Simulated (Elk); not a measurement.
Tm under changes of volume

One of the cells (30.668 Å³/atom); the others are scaled copies at fixed shape and fractional positions:

```
CELL_PARAMETERS angstrom
0.00000 2.48437 2.48437
2.48437 0.00000 2.48437
2.48437 2.48437 0.00000
ATOMIC_POSITIONS crystal
Tm 0.00000 0.00000 0.00000
```

This isn't the form of Tm at room conditions, which is hcp.

| Property | Result |
| --- | --- |
| Program | Elk 11.2.3 (patched build) |
| Functional | PBE |
| Potentials or basis | APW+lo converged |
| rgkmax | 10 |
| k mesh | 9 × 9 × 9 |
| Occupations | fermi-dirac, width 0.05 eV |
| Spin | collinear spin, ferromagnetic start |
| Seed fields in the spheres | [2.0] a.u. |

| volume (Å³/atom) | energy over the lowest point (meV/atom) | moment (μB per cell) |
| --- | --- | --- |
| 28.262 | 90.42 | 1.32 |
| 28.864 | ? | ? |
| 29.465 | 50.54 | 1.31 |
| 30.668 | 21.08 | 1.28 |
| 31.269 | 9.67 | 1.27 |
| 31.870 | 0.00 | 1.25 |

Task: What does the run at 28.864 Å³/atom give?

Result: Energy over the lowest point 69.13 meV/atom; moment 1.32 μB per cell.

Worked out: A Birch-Murnaghan fit of order 3 (a polynomial in V^(-2/3)) to the other rows has no minimum within the range. It gives 68.99 meV/atom at 28.864 Å³/atom, against the run's 69.13. A parabola through the other rows of the moment, of slope -0.0111 μB per Å³/atom there, gives 1.32 μB, against the run's 1.32.

Energies are extrapolated to zero smearing.

Caveats: no other magnetic states were tried; the magnetic or orbital state may not be the lowest.

Timing: 6 timed runs behind this (PBE equation of state) took 42 to 47 s of wall time each (median 45 s), on 4 threads of Arm Neoverse V1. Launch command: `OMP_NUM_THREADS=4 elk`. The hosts were shared, so the times are rough.
